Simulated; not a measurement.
Crystal: Gd2CCl2.

```xyz
5
Lattice="3.7633 0.0000 0.0000 -1.8817 3.2591 0.0000 0.0000 0.0000 9.4593" Properties=species:S:1:pos:R:3 pbc="T T T"
Gd    1.8817    1.0864    6.1036
Gd    0.0000    2.1727    3.3557
Cl    1.8817    1.0864    1.5674
Cl    0.0000    2.1727    7.8919
C     0.0000    0.0000    4.7297
```

- Program: an electronic-structure code
- Task: relaxation of cell and atoms
- Functional: PBEsol
- Dispersion: D4
- Potentials or basis: built-in PAW
- Cutoff: 420 eV (not typed: the program's choice for these potentials)
- k mesh: 8 × 8 × 3
- Occupations: fermi-dirac, width 0.05 eV
- Spin: collinear spin, ferromagnetic start
- Starting moments: [7.0, 7.0, 0.0, 0.0, 0.0] μB

At the start: volume 23.20 Å³/atom.

Where does the relaxation end?

It ends after 7 steps and the volume is 21.64 Å³/atom (-6.8 %); space group P-3m1 (No. 164, to 0.05 Å); moment 14.00 μB per cell.

The path:
| step | energy change (eV) | largest force (eV/Å) | volume (Å³) |
| --- | --- | --- | --- |
| 1 | 0.0000 | 0.4804 | 116.02 |
| 2 | -0.0838 | 0.1603 | 111.22 |
| 3 | -0.0923 | 0.0934 | 109.34 |
| 4 | -0.0952 | 0.0300 | 108.04 |
| 5 | -0.0953 | 0.0236 | 108.20 |
| 6 | -0.0954 | 0.0006 | 108.18 |
| 7 | -0.0932 | 0.0007 | 108.18 |

Final structure:
```yaml
crystal:
  lattice:
    - [3.70090, 0.00000, 0.00000]
    - [-1.85045, 3.20508, 0.00000]
    - [0.00000, 0.00000, 9.12009]
  atoms:
    - { symbol: Gd, position: [0.66667, 0.33333, 0.64909] }
    - { symbol: Gd, position: [0.33333, 0.66667, 0.35091] }
    - { symbol: Cl, position: [0.66667, 0.33333, 0.16143] }
    - { symbol: Cl, position: [0.33333, 0.66667, 0.83857] }
    - { symbol: C, position: [0.00000, 0.00000, 0.50000] }
```

Caveat: the plane-wave basis is chosen anew once the cell has moved, so the energies of steps on either side of that aren't comparable; without U or exact exchange the f levels are misplaced, which can shift volumes; the PAW data sets come from PBE, with cores solved anew for the run's functional, which leaves a small shift of forces and pressure.

The PBEsol+D4 cell relaxation behind this (5 atoms in its input) took 66 s on 2 threads of Arm Neoverse V2, with a peak memory of 0.54 GiB. The command was `dft run input.yaml --threads 2 --pin off --max-ram 5632MiB --backend cpu --events-out ev --progress --plain --runs-dir out`. The host was shared, so the time is rough. The program was a development build.
